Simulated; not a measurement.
# Computed properties of LaPt5

```yaml
crystal:
  lattice:
    - [5.39300, 0.00000, 0.00000]
    - [-2.69650, 4.67048, 0.00000]
    - [0.00000, 0.00000, 4.38800]
  atoms:
    - { symbol: La, position: [0.00000, 0.00000, 0.00000] }
    - { symbol: Pt, position: [0.33333, 0.66667, 0.00000] }
    - { symbol: Pt, position: [0.66667, 0.33333, 0.00000] }
    - { symbol: Pt, position: [0.50000, 0.00000, 0.50000] }
    - { symbol: Pt, position: [0.50000, 0.50000, 0.50000] }
    - { symbol: Pt, position: [0.00000, 0.50000, 0.50000] }
```

Atom numbers follow the list: La1, Pt2, Pt3, Pt4, Pt5, Pt6.

The cell comes from COD entry 1523073, which wasn't checked; take it as a given geometry.

Spin polarisation is left out, and whether a magnetic state lies lower isn't shown here.

No spin–orbit coupling, which matters for the heavy atoms here.

Levels of theory: DFT, PBE, all-electron LAPW, scalar-relativistic; DFT, PBE, PAW with the program's default frozen-core files, scalar-relativistic.

For LAPW: a Γ-centred 8×8×8 k mesh, Fermi–Dirac smearing of 0.08 eV, basis error target 1 meV/atom, no spin polarisation. PAW takes a cutoff of 420 eV at this cell. The runs share mesh, smearing and spin set-up. Values come from LAPW unless marked.

```
Löwdin charges (with 0.62 e of the cell spilling out of the atomic basis, so their sizes and signs hang on that basis) : La1 0.06, Pt2 0.12, Pt4 0.11 e
Volume per atom                                                                                                        : 18.42 Å³
```

Question: Predict this quantity. Stress xx, yy, zz (compression positive).

Answer: 6.18, 6.18, 6.76 GPa.

Question: Predict this quantity. Band gap.

Answer: none: with an odd electron count and no spin polarisation the bands can't all be full, a metal in this set-up (spin order or a larger cell could open a gap).

Question: Density of states at the Fermi level (0.2 eV bin): what does the calculation give?

Answer: 3.90 states/eV per cell.

Question: Pressure at this cell: what does the calculation give?

Answer: 6.37 GPa.

Question: Give the computed value. Bader charges (from the PAW run).

Answer: La1 +1.71, Pt2 -0.38, Pt4 -0.32 e.

Run times: of two timed runs behind this (inputs of 6 atoms), the shorter took 31 s of wall time and the longer 3.1 min, on 2 threads (processor not recorded). The program was a development build.
